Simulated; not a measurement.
# Structures of GaP: which is lowest?

Plane-wave DFT with scalar-relativistic PAW potentials, cutoff 500 eV, Γ-centred meshes chosen by cell and gap, Gaussian smearing with energies taken to zero width. Every cell was relaxed (cell and atoms) in a run of its own, within the symmetry of its start. Functional: r2SCAN.

Relaxed structures (starts from databases or built by putting these elements on another compound's sites):
A. P6_3mc, 4 atoms in the computed cell, a = 3.842 Å, c = 6.337 Å; sites (symmetry × multiplicity) Ga 3m. × 2, P 3m. × 2; start: database
B. F-43m, 2 atoms in the computed cell, a = 5.452 Å; sites (symmetry × multiplicity) Ga -43m × 4, P -43m × 4; start: database
C. R-3m, 4 atoms in the computed cell, a = 3.842 Å, c = 19.118 Å; sites (symmetry × multiplicity) Ga 3m × 6, P 3m × 6; start: database

Task: Rank them by energy. Could pressure change the order?

Result:
| structure | group | E − E(lowest) (meV/atom) | V (Å³/atom) | gap on mesh (eV) |
| --- | --- | --- | --- | --- |
| B | F-43m | 0.0 | 20.25 | 1.90 |
| A | P6_3mc | 8.9 | 20.25 | 1.74 |
| C | R-3m | 151 | 20.36 | 1.11 |

B is lowest, 9 meV/atom under A. The two lowest differ in volume by under 3 %, too little for a first-order estimate of what pressure does to that pair (other pairs aren't weighed here); with rigid cells even 3 % in favour of the higher one would need about 2 GPa. Other structures may lie lower than all of these, and vibrations aren't counted.

An odd mesh misses points on the zone edge, so a gap read on it can be too wide.

Timing: 3 timed runs behind this (r2SCAN cell relaxation; inputs of 2 to 4 atoms) needed 3.8 to 83 s of wall time each, on 1 to 8 threads of Intel Xeon 6975P-C (Granite Rapids) or Intel Xeon at 2.5 GHz (Skylake/Cascade Lake), where recorded. Some hosts were shared, and the program was a development build.
